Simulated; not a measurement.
Input of a run:

File input.yaml:

```yaml
crystal:
  lattice:
    - [1.458215991, 0.8419013949, 5.011788841]
    - [-1.458215991, 0.8419013949, 5.011788841]
    - [0.0, -1.6838027899, 5.011788841]
  atoms:
    - { symbol: Ti, position: [0.0, 0.0, 0.0] }
    - { symbol: O, position: [0.74599, 0.74599, 0.74599] }
    - { symbol: O, position: [0.25401, 0.25401, 0.25401] }
    - { symbol: Li, position: [0.5, 0.5, 0.5] }
hamiltonian:
  xc: pbe
  pseudopotentials: { kind: paw }
kpoints:
  mp_grid: { grid: [11, 11, 11] }
scf:
  occupations: { method: fermi_dirac, width: 0.05 }
output:
  forces: true
  stress: true
  eigenvalues: true
  write_density: true
  write_potential: true
  elf: true
  volumetric_format: npy
```

Potentials or basis: built-in PAW.

Launch:

```bash
$ dft run input.yaml --threads 2 --pin off --max-ram 5120MiB --backend cpu --events-out ev --progress --plain --runs-dir out
```

Problem. What does it give for the largest force?

Solution. 0.085 eV/Å.

Problem. What does it give for the band gap on the k mesh?

Solution. None (metal or under the smearing width).

Problem. Estimate the pressure.

Solution. -1.1 GPa.

Stress tensor (GPa, compression positive):
```
-0.88  0.00  0.00
 0.00 -0.88  0.00
 0.00  0.00 -1.45
```

Caveat: the pressure holds a Pulay correction of +0.6 GPa for the finite cutoff; an odd number of electrons without spin polarisation forces a metal; a magnetic or distorted state may lie lower; semilocal functionals often make such compounds metallic where correlation or magnetic order opens a gap, which also shifts bond lengths.

The PBE single point behind this (4 atoms in its input) needed 4.9 s of wall time on 2 threads of Intel Xeon at 2.7 GHz, with a peak memory of 0.41 GiB. The host was shared with other jobs. The program was a development build.
